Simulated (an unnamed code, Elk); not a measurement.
## Mn L2,3-edge absorption of MnO

```xyz
2
Lattice="0.0000 2.2220 2.2220 2.2220 0.0000 2.2220 2.2220 2.2220 0.0000" Properties=species:S:1:pos:R:3 pbc="T T T"
Mn    0.0000    0.0000    0.0000
O     2.2220    2.2220    2.2220
```

Atom numbers follow the list: Mn1, O2.

The cell is COD entry 1514105, as deposited and not checked against the literature; nothing was relaxed.

Semilocal functionals without U often leave such compounds metallic or with too small a gap, and the real magnetic order may differ.

Runs of this kind can end on a higher state of the open shell or of the magnetic order, so this needn't be the ground state of the method.

All numbers below come from DFT, PBE, all-electron APW+lo, Dirac cores, scalar-relativistic bands with second-variational spin-orbit coupling (Elk 11.2.3 with local patches).

Numerical set-up: a Γ-centred 11×11×11 k mesh, Fermi–Dirac smearing of 0.272 eV, R·Kmax = 8 on the mean sphere radius, lmax = 10, spin-polarised from start moments Mn1 up, magnetisation along z, ending with a spin moment of 4.60 μB in the cell; the unnamed code's LAPW agrees with Elk's plain run of this crystal in finding no gap and within 0.2 μB a magnetic atom in the moment (where the two part, Elk's levels and gaps are left out); second-variational spin–orbit splittings of p shells run somewhat low.

The Mn 2p shell is put among the bands by a local orbital, and Im ε is summed over dipole transitions between independent particles: no core hole and no many-body shifts, Lorentzian width 0.27 eV, then smoothed by a Gaussian of σ = 0.45 eV. The mean is that of the xx, yy and zz components. Energies count from the threshold (the core level to the lowest empty state), 619 eV on the Kohn–Sham scale; measured edges lie higher. Transitions from the deeper spin–orbit partner start 10.9 eV higher, and overlap the range shown. Heights depend on the basis, and the smearing of the occupations adds weight just under the threshold. Peak positions grow less certain, by 1 to 2 eV, past some 12 eV over an onset, and fine ripples come from the finite k mesh.

Intensity scaled to 100 at the maximum of the mean:

```tsv
E − threshold (eV)	mean	E ∥ x	E ∥ y	E ∥ z
-1.4	3	3	3	3
-0.8	5	5	5	5
-0.2	11	10	10	12
0.5	24	23	23	26
1.1	49	50	50	49
1.7	84	86	86	80
2.3	100	103	103	95
3.0	78	78	78	79
3.6	44	42	42	49
4.2	21	20	20	23
4.9	10	10	10	10
5.5	7	6	6	7
6.1	6	6	6	6
6.7	5	5	5	5
7.4	5	5	5	5
8.0	5	5	5	5
8.6	6	6	6	6
9.3	8	8	8	8
9.9	11	11	11	12
10.5	15	14	14	16
11.1	20	19	19	20
11.8	27	27	27	27
12.4	39	40	40	37
13.0	44	46	46	39
13.6	33	35	35	30
14.3	20	19	19	21
14.9	11	10	10	13
15.5	7	7	7	8
16.2	7	7	7	7
16.8	7	7	7	7
17.4	8	8	8	8
```

Question: List the distinct peaks of the mean spectrum (prominence of 5 units or more within this range), on the full energy grid.

Answer: 2.3 eV (100), 12.9 eV (44).

Wall times with 2 atoms in the input: unnamed code, 41 s, on one thread of Intel Xeon 6975P-C (Granite Rapids), where recorded. The unnamed code was a development build.
